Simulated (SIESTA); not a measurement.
## Fe under changes of volume

One of the cells (12.415 Å³/atom); the others are scaled copies at fixed shape and fractional positions:

```
Fe
1.0
     2.43137    0.00000    0.00000
     1.20921    2.37429    0.00000
     0.00731   -0.00016    4.30139
Fe
2
Direct
  0.13700 0.22948 0.25000
  0.86300 0.77052 0.75000
```

This isn't the form of Fe at room conditions, which is bcc.

| Property | Result |
| --- | --- |
| Program | SIESTA 5.4.2 |
| Functional | PBEsol |
| Potentials or basis | PseudoDojo 0.4 standard (PBEsol files) |
| Basis | DZP (energy shift 0.003 Ry; two zetas on semicore shells) |
| Grid cutoff | 800 Ry |
| Energy shift | 0.003 Ry |
| k mesh | 12 × 11 × 6 |
| Occupations | fermi-dirac, width 0.05 eV |
| Spin | collinear spin, ferromagnetic start |
| Starting moments | [3.0, 3.0] μB |

```csv
volume (Å³/atom),energy over the lowest point (meV/atom),pressure (GPa),moment (μB per cell),largest force (eV/Å)
11.442,0.00,-1.8,4.85,0.105
11.685,?,?,?,?
11.929,15.98,-8.1,5.06,0.107
12.415,48.37,-13.0,5.25,0.099
12.659,69.93,-15.2,5.32,0.090
12.902,94.70,-17.3,5.39,0.088
```

Task: What does the run at 11.685 Å³/atom give?

Result: Energy over the lowest point 5.52 meV/atom; pressure -5.3 GPa; moment 4.95 μB per cell; largest force 0.106 eV/Å.

Worked out: A Birch-Murnaghan fit of order 3 (a polynomial in V^(-2/3)) to the other rows has its minimum at 11.28 Å³/atom, just outside them, with B0 = V·E''(V) = 156 GPa (rough, since the energies scatter) at fixed shape and positions, which overstates the stiffness. It gives 5.75 meV/atom at 11.685 Å³/atom, against the run's 5.52, and -dE/dV = -5.3 GPa, against -5.3. A parabola through the other rows of the moment, of slope 0.443 μB per Å³/atom there, gives 4.96 μB, against the run's 4.95.

Energies are extrapolated to zero smearing.

Caveats: short orbitals over semicore shells can move pressures by several GPa; the basis of atomic orbitals isn't converged, which shifts pressures, moduli and gaps.

Time and hardware: 6 timed runs behind this (PBEsol single point; inputs of 2 atoms) took 91 s to 1.8 min of wall time each (median 98 s), on one thread of Arm Neoverse V1. Launch command of the longest: `siesta < Fe.fdf > Fe.out 2>&1`. The hosts were shared with other jobs, which can slow a run.
